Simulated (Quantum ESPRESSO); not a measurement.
Runs of Quantum ESPRESSO 7.5 on AlP. The structure is cubic, space group F-43m (No. 216). Conventional cell: a = 5.451 Å, b = 5.451 Å, c = 5.451 Å, α = 90.00°, β = 90.00°, γ = 90.00°. Around P (site symmetry -43m) lie 4 Al at 2.36 Å. Al (site symmetry -43m) has 4 P at 2.36 Å as nearest neighbours. 

```tsv
level	potentials or basis	form of the LDA correlation	pressure (GPa)
LDA	GBRV 1.5 LDA	PZ81	(b)
BLYP	GBRV 1.5 PBE	-	5.4
WC	GBRV 1.5 PBE	-	1.0
PBEsol	GBRV 1.5 PBEsol	-	0.8
AM05	GBRV 1.5 PBE	-	(a)
```

Alike in all rows: task dielectric tensor; no spin polarisation; cell as given; k mesh 8 × 8 × 8, shifted; cutoff (eV) 612; smearing fermi-dirac 0.05 eV.

Problem. Fill in the values left out.

Solution. (a) 1.2; (b) -0.9.

Caveats: the potentials were made for another functional, which shifts forces and pressure (some runs); the cell is more than 3 GPa from zero pressure, which shifts response properties (some runs).

Runs at the PBE level aren't shown here.

Timing: 5 timed runs behind this (inputs of 2 atoms) needed 49 to 70 s of wall time each (median 70 s), on one thread of Intel Xeon 6975P-C (Granite Rapids). The hosts were shared with other jobs.
